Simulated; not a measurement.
# InTe: pressure up to the limit of the methods

The task here is to estimate one member of a computed series from the others.

Method: DFT r²SCAN, with the methods named in each step.

### The starting structure

It takes space group Fm-3m (No. 225, cubic). Conventional cell: a = 6.160 Å, b = 6.160 Å, c = 6.160 Å, α = 90.00°, β = 90.00°, γ = 90.00°. In (site symmetry m-3m) has 6 Te at 3.08 Å as nearest neighbours. Te (site symmetry m-3m) is surrounded by 6 In at 3.08 Å.

As a file:

```cif
data_structure
_symmetry_space_group_name_H-M 'Fm-3m'
_symmetry_Int_Tables_number 225
_cell_length_a 6.1600
_cell_length_b 6.1600
_cell_length_c 6.1600
_cell_angle_alpha 90.000
_cell_angle_beta 90.000
_cell_angle_gamma 90.000
_cell_volume 233.74
loop_
_atom_site_label
_atom_site_type_symbol
_atom_site_symmetry_multiplicity
_atom_site_Wyckoff_symbol
_atom_site_fract_x
_atom_site_fract_y
_atom_site_fract_z
_atom_site_occupancy
In1 In 4 a 0.00000 0.00000 0.00000 1
Te1 Te 4 b 0.50000 0.00000 0.00000 1
```

The file gives the conventional cell by its symmetry; the runs use the cell typed in the input.

Whether this phase is the stable one at these pressures isn't tested.

Atoms are numbered in the order of the input: In1, Te2.

Set-up of the first run:

File input.yaml:

```yaml
crystal:
  lattice:
    - [0.0, 3.08, 3.08]
    - [3.08, 0.0, 3.08]
    - [3.08, 3.08, 0.0]
  atoms:
    - { symbol: In, position: [0.0, 0.0, 0.0] }
    - { symbol: Te, position: [0.5, 0.5, 0.5] }
kpoints:
  mp_grid: { grid: [10, 10, 10] }
  band_path:
    path:
      - [0.0, 0.0, 0.0]
      - [0.5, 0.0, 0.5]
      - [0.625, 0.25, 0.625]
      - [0.375, 0.375, 0.75]
      - [0.0, 0.0, 0.0]
      - [0.5, 0.5, 0.5]
      - [0.5, 0.25, 0.75]
      - [0.5, 0.0, 0.5]
    npoints: 14
scf:
  occupations: { method: fermi_dirac, width: 0.05 }
hamiltonian:
  xc: r2scan
  pseudopotentials: { kind: all_electron, lapw: { basis_error: 0.001 } }
output:
  forces: true
  stress: true
  eigenvalues: true
  populations: true
```

Launch:

```
$ dft run input.yaml --threads 1 --pin off --max-ram 2048MiB --backend cpu --events-out ev --progress --plain --runs-dir out
```

Steps of the session up to this table: The reference volume, LAPW; Volume scaled by 1, crystal datasets; Volume scaled by 0.8, LAPW; Volume scaled by 0.75, LAPW; Volume scaled by 0.65, LAPW; Volume scaled by 0.65, crystal datasets.

One table of the session follows, with a row left open; its other results are not shown here.

```
          method  volume over the first  volume (Å³/atom)  pressure (GPa)
            LAPW                      1            29.218            1.69
            LAPW                    0.8                 ?               ?
            LAPW                   0.75            21.914           32.79
            LAPW                   0.65            18.992           66.68
             PAW                      1            29.218            1.68
             PAW                    0.8            23.374           22.35
             PAW                   0.75            21.914           32.77
             PAW                   0.65            18.992           66.64
crystal datasets                      1            29.218            1.69
crystal datasets                   0.65            18.992           66.68
```

Q: Estimate the row for LAPW, 0.8 from the others.

As computed: volume (Å³/atom): 23.374; pressure (GPa): 22.37.

Limits of these values: Warnings in the runs' records: gradients without spin orbit, stress scf threshold loose, crystal datasets made.

Timing: 14 timed runs behind this (inputs of 2 atoms) took 7.8 to 27 s of wall time each (median 13 s), on one thread of Intel Xeon Platinum 8259CL (Skylake/Cascade Lake). The hosts were shared, so the times are rough. The program was a development build.
